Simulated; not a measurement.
Crystal: SiO2.

```
Si O
1.0
     4.91656    0.00000    0.00000
    -2.45828    4.25786    0.00000
     0.00000    0.00000    5.43163
Si O
3 6
Direct
  0.46880 0.00000 0.66667
  0.53120 0.53120 0.00000
  0.00000 0.46880 0.33333
  0.73144 0.14454 0.45218
  0.85546 0.58690 0.11885
  0.41310 0.26856 0.78551
  0.26856 0.41310 0.21449
  0.58690 0.85546 0.88115
  0.14454 0.73144 0.54782
```

The cell comes from a database or a generator and needn't be the stable form of this composition.

```yaml
Program: an electronic-structure code
Task: relaxation of cell and atoms
Functional: PBE
Dispersion: D4
Potentials_or_basis: built-in PAW
Cutoff: "420 eV (not typed: the program's choice for these potentials)"
k_mesh: 6 × 6 × 5
Occupations: fermi-dirac, width 0.05 eV
Spin: no spin polarisation
```

At the start: volume 12.63 Å³/atom.

Where does the relaxation end?

It ends after 6 steps and the volume is 12.60 Å³/atom (-0.2 %); space group P3_221 (No. 154, to 0.05 Å).

Step by step:
```tsv
step	energy change (eV)	largest force (eV/Å)	volume (Å³)
1	0.0000	0.2902	113.71
2	-0.0132	0.1921	114.56
3	-0.0186	0.0584	115.50
4	-0.0303	0.0175	113.81
5	-0.0319	0.0070	113.44
6	-0.0311	0.0069	113.44
```

Final structure:
```cif
data_structure
_symmetry_space_group_name_H-M 'P 1'
_symmetry_Int_Tables_number 1
_cell_length_a 4.9154
_cell_length_b 4.9154
_cell_length_c 5.4216
_cell_angle_alpha 90.000
_cell_angle_beta 90.000
_cell_angle_gamma 120.000
_cell_volume 113.44
loop_
_atom_site_label
_atom_site_type_symbol
_atom_site_fract_x
_atom_site_fract_y
_atom_site_fract_z
_atom_site_occupancy
Si1 Si 0.46589 0.00000 0.66667 1
Si2 Si 0.53411 0.53411 0.00000 1
Si3 Si 0.00000 0.46589 0.33333 1
O1 O 0.72596 0.13615 0.44649 1
O2 O 0.86385 0.58981 0.11316 1
O3 O 0.41019 0.27404 0.77983 1
O4 O 0.27404 0.41019 0.22017 1
O5 O 0.58981 0.86385 0.88684 1
O6 O 0.13615 0.72596 0.55351 1
```

Caveat: the plane-wave basis is chosen anew once the cell has moved, so the energies of steps on either side of that aren't comparable; the pressure holds a Pulay correction of +0.6 GPa for the finite cutoff.

The PBE+D4 cell relaxation behind this (9 atoms in its input) took 41 s of wall time on 4 threads of AMD EPYC (Zen 3), with a peak memory of 0.47 GiB. The command was `dft run input.yaml --threads 4 --pin off --max-ram 11264MiB --backend cpu --events-out ev --progress --plain --runs-dir out`. The host was shared, so the time is rough. The program was a development build.
